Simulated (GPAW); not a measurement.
InAs:

```xyz
2
Lattice="0.0000 3.0180 3.0180 3.0180 0.0000 3.0180 3.0180 3.0180 0.0000" Properties=species:S:1:pos:R:3 pbc="T T T"
In    0.0000    0.0000    0.0000
As    4.5270    4.5270    4.5270
```

* Program: GPAW 26.7.0
* Task: relaxation of cell and atoms
* Functional: PBE
* Potentials or basis: GPAW PAW data sets (gpaw-data 1.2.1)
* Cutoff: 600 eV
* Basis: pw
* k mesh: 8 × 8 × 8
* Occupations: fermi-dirac, width 0.05 eV
* Spin: no spin polarisation

At the start: pressure 4.0 GPa; volume 27.49 Å³/atom.

Problem. How do energy, volume and symmetry change on relaxing?

Solution. Over 13 steps the energy falls by 23.7 meV/atom and the volume is 29.46 Å³/atom (+7.2 %); space group F-43m (No. 216, to 0.05 Å).

The path:
```tsv
step	energy change (eV)	largest force (eV/Å)	pressure (GPa)	volume (Å³)
1	0.0000	0.0000	4.04	54.98
2	-0.0134	0.0000	3.35	55.55
3	-0.0320	0.0000	2.17	56.63
4	-0.0452	0.0000	0.77	58.05
5	-0.0463	0.0000	-0.57	59.64
6	-0.0463	0.0000	-0.55	59.61
7	-0.0465	0.0000	-0.52	59.57
8	-0.0467	0.0000	-0.46	59.50
9	-0.0469	0.0000	-0.39	59.41
10	-0.0471	0.0000	-0.31	59.31
11	-0.0473	0.0000	-0.22	59.19
12	-0.0474	0.0000	-0.11	59.07
13	-0.0474	0.0000	0.00	58.92
```

Final structure:
```xyz
2
Lattice="0.0000 3.0886 3.0886 3.0886 0.0000 3.0886 3.0886 3.0886 0.0000" Properties=species:S:1:pos:R:3 pbc="T T T"
In    0.0000    0.0000    0.0000
As    4.6328    4.6328    4.6328
```

Caveat: the real-space grid changes only in steps as the cell moves.

The PBE cell relaxation behind this (2 atoms in its input) took 2.7 min (wall time) on one thread of Arm Neoverse V1. The host was shared, so the time is rough.
